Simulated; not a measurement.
TiRh, 2 atoms in the cell. The structure is cubic, space group Pm-3m (No. 221). Conventional cell: a = 3.115 Å, b = 3.115 Å, c = 3.115 Å, α = 90.00°, β = 90.00°, γ = 90.00°. Rh (site symmetry m-3m) has 8 Ti at 2.70 Å as nearest neighbours. Ti (site symmetry m-3m) is surrounded by 8 Rh at 2.70 Å. The cell comes from a database or a generator and needn't be the stable form of this composition.

```yaml
Program: an electronic-structure code
Task: band structure
Functional: PBEsol
Potentials_or_basis: built-in PAW
Cutoff: "420 eV (not typed: the program's choice for these potentials)"
k_mesh: 9 × 9 × 9
Occupations: fermi-dirac, width 0.05 eV
Spin: no spin polarisation
Path: "[[\"G\", \"X\", \"M\", \"G\", \"R\", \"X\"], [\"M\", \"R\"]]"
Points_for_each_segment_of_the_path: 14
```

Potentials or basis: built-in PAW.

Run with:

```sh
$ dft run input.yaml --threads 2 --pin off --max-ram 5632MiB --backend cpu --events-out ev --progress --plain --runs-dir out
```

Hardware: 2 threads of Arm Neoverse V1 (shared host).

Problem. How long does it take, and how much memory?

Solution. Wall time 2.4 s on 2 threads of Arm Neoverse V1 (shared host), peak memory 0.3 GiB. Counts: scf iterations 6, plane waves 619, k points 35, bands 21.
